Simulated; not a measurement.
Density of states of Hg4Pt (Im-3m, a = 6.285 Å, b = 6.285 Å, c = 6.285 Å, α = 90.00°, β = 90.00°, γ = 90.00°), in states per eV and primitive cell, averaged over bins of 0.4 eV. The calculation used an electronic-structure code, DFT r2SCAN, scalar-relativistic, plane waves, PAW.

Plane waves to 500 eV, a k mesh through Γ of 8×8×8 on the computed 5-atom cell and Gaussian smearing (0.10 eV); no spin polarisation.

The cell is relaxed at this level. The states (both spins) are summed by tetrahedra on a 12×12×12 mesh at the self-consistent density. Energies are bin centres; the table starts no lower than −8 eV and ends at 6 eV, or lower where the solved bands end.

It is a metal at this level.

```tsv
E − E_F (eV)	total	Hg 5d	Pt 5d	Hg 6s	Pt 6s
-7.85	20.59	18.86	0.81	0.81	0.06
-7.45	25.29	23.75	0.40	0.98	0.09
-7.05	22.39	21.80	0.14	0.37	0.03
-6.65	12.88	12.14	0.06	0.57	0.08
-6.25	4.47	3.63	0.03	0.62	0.16
-5.85	0.94	0.28	0.02	0.48	0.14
-5.45	1.31	0.23	0.08	0.85	0.12
-5.05	1.49	0.25	0.16	0.93	0.10
-4.65	1.94	0.33	0.37	1.09	0.09
-4.25	2.98	0.53	0.89	1.35	0.12
-3.85	4.71	0.68	2.32	1.29	0.27
-3.45	4.35	0.46	3.08	0.56	0.11
-3.05	5.62	0.58	4.06	0.72	0.09
-2.65	9.07	0.73	7.20	0.86	0.06
-2.25	2.13	0.15	1.02	0.69	0.08
-1.85	1.09	0.06	0.39	0.39	0.09
-1.45	1.00	0.05	0.31	0.33	0.10
-1.05	1.26	0.06	0.29	0.41	0.15
-0.65	1.62	0.06	0.29	0.49	0.16
-0.25	1.18	0.03	0.16	0.20	0.07
0.15	0.71	0.01	0.05	0.03	0.01
0.55	0.66	0.01	0.05	0.04	0.00
0.95	2.53	0.07	0.48	0.79	0.09
1.35	2.80	0.06	0.34	0.77	0.13
1.75	2.34	0.04	0.16	0.42	0.13
2.15	1.88	0.03	0.10	0.29	0.11
2.55	2.09	0.03	0.09	0.23	0.12
2.95	1.77	0.02	0.07	0.20	0.10
3.35	2.03	0.02	0.06	0.21	0.11
3.75	2.00	0.02	0.05	0.17	0.08
4.15	2.37	0.02	0.05	0.18	0.09
4.55	1.93	0.01	0.03	0.13	0.05
4.95	2.33	0.02	0.03	0.16	0.13
5.35	1.80	0.01	0.02	0.11	0.11
5.75	2.37	0.01	0.02	0.11	0.12
```

The columns after the total are the Löwdin projections on the occupied valence shells of the potentials. The rest of the total lies in shells that are empty in the free atom, which aren't projected, and between the atoms.

Spin-orbit coupling is left out, which matters for the bands of heavy elements.

Cost: 1 run of about 2 core-minutes, on Arm Neoverse V1 (shared hosts).